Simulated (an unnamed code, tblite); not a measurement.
# Si$_{3}$P$_{3}$Rh with GFN1-xTB from a Python script

These are simulated results from tblite 0.8.0, not measurements. The cell began as a database structure and was relaxed with r2SCAN in plane waves (unnamed code). It may be hypothetical. All runs are without spin polarisation.

The symmetry is P1 (No. 1, triclinic); a = 4.895 Å, b = 4.915 Å, c = 5.513 Å, α = 108.9°, β = 108.3°, γ = 95.0° in the conventional setting, 16.65 Å³ an atom. Si is surrounded by 1 P at 2.29 Å and 2 Si at 2.34 Å and 1 Rh at 2.45 Å; Si is surrounded by 2 P at 2.27–2.31 Å and 1 Si at 2.34 Å and 1 Rh at 2.43 Å; Si is surrounded by 2 P at 2.26–2.27 Å and 1 Si at 2.34 Å and 1 Rh at 2.36 Å; P is surrounded by 1 P at 2.23 Å and 2 Si at 2.27–2.31 Å and 1 Rh at 2.38 Å; P is surrounded by 2 P at 2.21–2.23 Å and 1 Si at 2.29 Å and 1 Rh at 2.37 Å; P is surrounded by 1 P at 2.21 Å and 2 Si at 2.26–2.27 Å and 1 Rh at 2.43 Å; Rh is surrounded by 3 Si at 2.36–2.45 Å and 3 P at 2.37–2.43 Å.

tblite solves periodic systems at the zone centre alone, so the script builds a cluster of 2×2×2 conventional cells (56 atoms), which folds in a coarse mesh of k points.

Input script:

```python
import json
from ase import Atoms
from ase.build import make_supercell
from ase.units import Bohr, GPa, Hartree
from tblite.interface import Calculator

atoms = Atoms(['Si', 'Si', 'Si', 'P', 'P', 'P', 'Rh'],
              cell=[[4.89510745, 0.00057118, -0.000121], [-0.42518128, 4.89640737, 0.00075861], [-1.72694845, -1.9412949, 4.86267879]],
              scaled_positions=[[0.585258925, 0.60141438, 0.363778937], [0.404124923, 0.410088904, 0.633452121], [0.712171454, 0.159184897, 0.158798514], [0.839684856, 0.292412447, 0.844670431], [0.150676625, 0.708919741, 0.147889445], [0.292681714, 0.839662609, 0.851944126], [0.000999493, 0.002718023, 0.499467425]],
              pbc=True)
cluster = make_supercell(atoms, [[2, 0, 0], [0, 2, 0], [0, 0, 2]])
calc = Calculator('GFN1-xTB', cluster.numbers, cluster.positions / Bohr, lattice=cluster.cell[:] / Bohr, periodic=cluster.pbc)
calc.set('temperature', 0.02 / Hartree)
calc.set('max-iter', 150)
res = calc.singlepoint()
levels = res.get('orbital-energies') * Hartree
nv = round(res.get('orbital-occupations').sum() / 2)
cells = len(cluster) // len(atoms)
out = {'energy_per_cell': res.get('energy') * Hartree / cells, 'homo': levels[nv - 1], 'lumo': levels[nv],
       'stress': (-res.get('virial') * Hartree / cluster.get_volume() / GPa).tolist(), 'charges': res.get('charges')[:len(atoms)].tolist(), 'electrons': 2 * nv / cells}
json.dump(out, open('results.json', 'w'))
for key, value in out.items():
    print(key, value)
```

Command: `python run.py`.

Output:

```
------------------------------------------------------------
  cycle        total energy    energy error   density error
------------------------------------------------------------
      1     -140.2561555813  -1.4051287E+02   7.5204912E-01
      2     -139.0066511385   1.2495044E+00   4.0829027E-01
      3     -130.7265177644   8.2801334E+00   4.7026730E-01
      4     -138.3788309799  -7.6523132E+00   2.9361755E-01
      5     -141.1366585121  -2.7578275E+00   3.3078609E-02
      6     -141.1814364838  -4.4777972E-02   1.5767498E-02
      7     -141.1867393352  -5.3028514E-03   1.1816514E-02
      8     -141.1871953599  -4.5602474E-04   4.3163439E-03
      9     -141.1880833814  -8.8802148E-04   9.6668620E-04
     10     -141.1880997013  -1.6319941E-05   4.5196158E-04
     11     -141.1881062843  -6.5830170E-06   3.2350536E-04
     12     -141.1881079836  -1.6992774E-06   1.5255726E-04
     13     -141.1881080564  -7.2821024E-08   1.2299677E-04
     14     -141.1881093978  -1.3413323E-06   2.0650776E-05
     15     -141.1881094077  -9.9421698E-09   1.2375682E-05
------------------------------------------------------------

energy_per_cell -480.24051839293446
homo -8.911460983778586
lumo -8.632443526017905
stress [[8.866350354017387, -0.7098946281444565, -1.3980190273258173], [-0.7098946281444571, 8.367104915711838, -0.5501758866924724], [-1.3980190273258173, -0.5501758866924726, 9.630286402438932]]
charges [0.05721485136053417, 0.15009330898238138, 0.18861160100312246, 0.027174552226881588, 0.07187413464305495, 0.013178364018302871, -0.5081183766460153]
electrons 36.0
```

The cycle table is in hartree for the whole cluster, and the lines after it are in eV (the energy for one cell). The printed stress is in GPa and positive in compression, and the pressure is its mean diagonal.

GFN1-xTB gives a gap of 0.28 eV. On the same cell, plane-wave PBE (unnamed code, 6×6×6 k points and the special points) gives a gap of 0.71 eV and r2SCAN a gap of 0.91 eV; on shared hosts these took about 53 and 120 core-seconds on the 7-atom cell. Semilocal gaps usually lie below measured ones. xTB was fitted to molecules, so gaps, charges and pressures of solids can be far off, and the gap also depends on the size of the cluster.

The same script was run on cells scaled at fixed shape and fractional coordinates:

```
volume (Å³/atom)  energy (meV/atom)  pressure (GPa, positive in compression)  gap (eV)
           14.65              262.0                                    36.16      0.47
           15.65               89.1                                    20.25      0.37
           16.65                0.0                                     8.95      0.28
           17.65              -29.0                                     0.79      0.20
           18.65              -14.4                                    -5.19      0.13
```

A Birch-Murnaghan fit puts the minimum at 17.76 Å³/atom, 6.7 % above the given cell, with a bulk modulus of 119 GPa at fixed shape.

xTB was fitted mostly to molecules, and a small cluster samples few k points, so gaps, pressures and kinks along a curve can be far from a solid's.

The runs are scalar-relativistic, without spin-orbit coupling.
